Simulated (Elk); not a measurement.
Write the native input for Elk 11.2.3 (patched build) that does the following.

```
Task                : band structure
Functional          : LDA
Potentials or basis : APW+lo
rgkmax              : 8
k mesh              : 11 × 11 × 11
Occupations         : fermi-dirac, width 0.05 eV
Spin                : no spin polarisation
Band path           : G-H-N-G-P-H
tasks               : [0, 21]
Muffin-tin radii    : Nb 2.55 bohr
gmaxvr              : 14
lmaxapw             : 9
lmaxo               : 8
nrmtscf             : 1.5
nempty              : 8
epspot              : 1e-06
epsengy             : 1e-05
maxscl              : 120
tforce              : yes
```

The system is Nb.

```
Nb
1.0
    -1.66395    1.66395    1.66395
     1.66395   -1.66395    1.66395
     1.66395    1.66395   -1.66395
Nb
1
Direct
  0.00000 0.00000 0.00000
```

These files were run (other wordings do the same):

elk.in

```
tasks
  0
  21

xctype
  3

rgkmax
  8.0

gmaxvr
  14.0

lmaxapw
  9

lmaxo
  8

nrmtscf
  1.5

nempty
  8

epspot
  1e-06

epsengy
  1e-05

maxscl
  120

stype
  3

swidth
  0.001837466

tforce
  .true.

plot1d
  6 80
  0.0 0.0 0.0
  0.5 -0.5 0.5
  0.0 0.0 0.5
  0.0 0.0 0.0
  0.25 0.25 0.25
  0.5 -0.5 0.5

sppath
  './'

avec
  -3.14440978507 3.14440978507 3.14440978507
  3.14440978507 -3.14440978507 3.14440978507
  3.14440978507 3.14440978507 -3.14440978507

atoms
  1
  'Nb.in'
  1
  0.0000000000 0.0000000000 0.0000000000   0.000 0.000 0.000

ngridk
  11 11 11
```

Nb.in

```
 'Nb'                                       : spsymb
 'niobium'                                  : spname
  -41.0000                                  : spzn
   169357.9704                              : spmass
  0.312348E-06    2.5500    48.5558    600    : rminsp, rmt, rmaxsp, nrmt
  15                                        : nstsp
   1   0   1   2.00000  T                   : nsp, lsp, ksp, occsp, spcore
   2   0   1   2.00000  T
   2   1   1   2.00000  T
   2   1   2   4.00000  T
   3   0   1   2.00000  T
   3   1   1   2.00000  T
   3   1   2   4.00000  T
   3   2   2   4.00000  T
   3   2   3   6.00000  T
   4   0   1   2.00000  F
   4   1   1   2.00000  F
   4   1   2   4.00000  F
   4   2   2   3.00000  F
   4   2   3   1.00000  F
   5   0   1   1.00000  F
   1                                        : apword
    0.1500   0  F                           : apwe0, apwdm, apwve
   0                                        : nlx
   6                                        : nlorb
   0   2                                    : lorbl, lorbord
    0.1500   0  F                           : lorbe0, lorbdm, lorbve
    0.1500   1  F
   1   2                                    : lorbl, lorbord
    0.1500   0  F                           : lorbe0, lorbdm, lorbve
    0.1500   1  F
   2   2                                    : lorbl, lorbord
    0.1500   0  F                           : lorbe0, lorbdm, lorbve
    0.1500   1  F
   0   2                                    : lorbl, lorbord
    0.1500   0  F                           : lorbe0, lorbdm, lorbve
   -2.1446   0  T
   1   2                                    : lorbl, lorbord
    0.1500   0  F                           : lorbe0, lorbdm, lorbve
   -1.2440   0  T
   2   2                                    : lorbl, lorbord
    0.1500   0  F                           : lorbe0, lorbdm, lorbve
   -0.1141   0  T
```

Potentials or basis: APW+lo.

Command:

```console
$ OMP_NUM_THREADS=2 elk
```

Results of the run:

The band gap along the path is none (metal or under the smearing width) and the density of states at the Fermi level is 1.83 states/eV per cell.

Run time: 7.2 s on 2 threads of Arm Neoverse V1, on a shared host, peak memory 0.09 GiB.
